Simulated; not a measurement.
The system is TiSe2.

```
Se Ti
1.0
     3.53600    0.00000    0.00000
    -1.76800    3.06227    0.00000
     0.00000    0.00000    6.00400
Se Ti
2 1
Direct
  0.66667 0.33333 0.74480
  0.33333 0.66667 0.25520
  0.00000 0.00000 0.00000
```

Base run:

* Program: an electronic-structure code
* Functional: HSE06
* Potentials or basis: built-in PAW
* Cutoff: 420 eV (not typed: the program's choice for these potentials)
* k mesh: 6 × 6 × 4
* Occupations: fermi-dirac, width 0.05 eV
* Spin: no spin polarisation

Its results: band gap on the k mesh none (metal or under the smearing width); pressure 0.1 GPa; largest force 0.295 eV/Å.

The run is repeated on the same cell with these changes: functional from HSE06 to PBE0. What comes out?

Band gap on the k mesh 0.46 eV, indirect (least direct gap 1.09 eV); pressure 0.4 GPa; largest force 0.352 eV/Å.

Caveats: this functional lacks dispersion, which binds the layers, so the pressure and a relaxed spacing across them are unreliable; the PAW data sets come from PBE, with cores solved anew for the run's functional, which leaves a small shift of forces and pressure; the thresholds are loose for stress.

A k mesh can miss the band edges.

Wall times with 3 atoms in the input: PBE0 single point, 69 s; HSE06 band structure, 73 s. They ran on one NVIDIA H100 GPU, with 2 threads of AMD EPYC 7R13 (Zen 3). Each time covers all that its run computed. The hosts were shared with other jobs. The program was a development build.
